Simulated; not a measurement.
**Se on an N site in GaN**

Level of theory: PBEsol, collinear spin where a state has unpaired electrons to hold, scalar-relativistic; plane waves to 420 eV (PAW set soft_2), k-mesh 2×2×2 shifted by half a step.

The relaxed host crystal (Kohn–Sham gap 1.88 eV over the whole zone):

```yaml
crystal:
  lattice:
    - [3.18280, 0.00000, 0.00000]
    - [-1.59140, 2.75639, 0.00000]
    - [0.00000, 0.00000, 5.18520]
  atoms:
    - { symbol: Ga, position: [0.66667, 0.33333, 0.49917] }
    - { symbol: Ga, position: [0.33333, 0.66667, 0.99917] }
    - { symbol: N, position: [0.66667, 0.33333, 0.87583] }
    - { symbol: N, position: [0.33333, 0.66667, 0.37583] }
```

Supercell of 36 atoms, rows of the matrix [[-1,1,-1],[2,1,-1],[-1,-2,-1]] times the cell vectors; Se on an N site at (0.667, 0.333, 0.876) in fractions of the cell above. Atoms are relaxed at the host's cell; charged cells sit in a uniform background.

Q: How does the lattice relax around the defect, and where do the electrons go?

A: Distances from the Se atom (Å), by shell of the perfect crystal:

| shell | perfect crystal | charge +1 | charge 0 |
| --- | --- | --- | --- |
| 4 Ga | 1.95 | 2.30 (2.29 to 2.32) | 2.31 (2.31 to 2.33) |
| 12 N | 3.18 | 3.24 (3.21 to 3.30) | 3.24 (3.22 to 3.28) |
| 1 Ga | 3.23 | 3.30 | 3.27 |

```tsv
charge	moment of the cell (μB)	moment on Se (μB)	gap of the cell on the mesh (eV)	carriers
+1	0.00	0.00	3.19	none in the bands
0	0.50	0.00	0.00	in a band of the host or near its edge
```

On this mesh the host's own supercell has a gap of 3.24 eV.

Q: What do these numbers say about the valence and the carriers?

A: At charge 0 a carrier lies in a band of the host or at its edge (levels aligned by the semicore states), so it isn't shown to be bound to the defect (semilocal functionals spread carriers too far and can miss a bound one), and no level is taken from that state.

No formation energy is given, since the neutral cell holds a carrier in a band.

Relaxed cell at charge +1:

```
GaN Se_N charge 1
1.0
    -4.7742    2.7564   -5.1852
     4.7742    2.7564   -5.1852
     0.0000   -5.5128   -5.1852
Ga Se N
18 1 17
Direct
  0.0838 0.0838 0.4171
  0.3858 0.0546 0.0567
  0.7234 0.3858 0.3879
  0.3858 0.7234 0.3879
  0.0546 0.3858 0.0567
  0.7234 0.0546 0.7192
  0.3883 0.3883 0.7216
  0.7223 0.7223 0.0557
  0.0546 0.7234 0.7192
  0.1376 0.7514 0.0847
  0.4441 0.7768 0.7774
  0.7514 0.1376 0.0847
  0.4441 0.4441 0.1102
  0.1125 0.1125 0.7860
  0.7514 0.7514 0.4710
  0.4527 0.1125 0.4458
  0.7768 0.4441 0.7774
  0.1125 0.4527 0.4458
  0.9346 0.9346 0.2679
  0.2682 0.9288 0.9274
  0.5941 0.2682 0.2622
  0.2682 0.5941 0.2622
  0.9288 0.2682 0.9274
  0.5941 0.9288 0.6016
  0.2621 0.2621 0.5955
  0.5963 0.5963 0.9296
  0.9288 0.5941 0.6016
  0.3299 0.9875 0.3208
  0.6465 0.9847 0.9799
  0.9875 0.3299 0.3208
  0.6465 0.6465 0.3180
  0.3177 0.3177 0.9851
  0.9875 0.9875 0.6632
  0.6518 0.3177 0.6511
  0.9847 0.6465 0.9799
  0.3177 0.6518 0.6511
```

Caveats: semilocal functionals make gaps too small, which shifts levels too; small supercell, so energies and levels can be off by tenths of an eV; the atoms kept the symmetry of the start, so a distorted state could lie lower.

Timing: 6 of the runs behind this needed 1.2 to 38 s of wall time each (median 7.6 s), on 8 threads of AMD EPYC 9B14 (Zen 4). For example: PBEsol cell relaxation (4 atoms), 2.3 s; PBEsol single point (36 atoms), 3.5 s; PBEsol phonon run, 12 s; PBEsol relaxation (2 runs, 36 atoms), 14 to 38 s each. Launch command: `dft run input.yaml --threads 8 --pin off --max-ram 16384MiB --backend cpu --events-out ev --progress --plain --runs-dir out`. The times give a sense of scale, and aren't a controlled comparison. The machines were shared, and the program was a development build.
